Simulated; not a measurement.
## What DFT gives for YCuO₂

```
Y O Cu
1.0
     1.78833    3.09748    0.00000
    -1.78833    3.09748    0.00000
     0.00000    0.00000   11.52535
Y O Cu
2 4 2
Direct
  0.00000 0.00000 0.00000
  0.00000 0.00000 0.50000
  0.33330 0.33340 0.09050
  0.66660 0.66670 0.59050
  0.33330 0.33340 0.40950
  0.66670 0.66670 0.90950
  0.33330 0.33340 0.25000
  0.66660 0.66670 0.75000
```

The numbers come from plane-wave PAW DFT: r2SCAN0, no spin polarisation, 500 eV, 6×6×2 Γ-centred k points, fermi-dirac occupations (width 0.1 eV). Nothing was relaxed.

Give the Bader charges.

Bader charges in e: Y +2.31, Cu +0.57, O -1.44. In the mean Y gives up most and O takes most.

Is the cell too large or too small?

The pressure is -6.1 GPa (compression positive), so with the atoms held at these fractions the cell would first shrink. The principal stresses -7.2, -5.5, -5.5 GPa differ, so its shape would change too.

Are the atoms at rest?

Nearly at rest: the largest force is 0.026 eV/Å.

Describe some of the short contacts.

O–Cu at 1.84 Å: least valence density 0.82 e/Å³ and ELF 0.23 there. Y–O at 2.31 Å: least valence density 0.39 e/Å³ and ELF 0.15 there. These are pseudo-fields; inside the PAW spheres they differ from the all-electron ones.

Is there a gap, and of what kind?

The gap is 4.89 eV, indirect (the least direct gap found is 5.00 eV).

Origin: a database entry at a rescaled volume. Caveats: the exchange threshold is loose for a stress; the SCF threshold is loose for a stress.

Time and hardware: the run behind this (8 atoms in its input) took 7.3 min on 2 threads of Arm Neoverse V1, with a peak memory of 3.8 GiB. Command: `dft run input.yaml --threads 2 --pin off --max-ram 5120MiB --backend cpu --events-out ev --progress --plain --runs-dir out`. The host was shared, so the time is rough. The program was a development build.
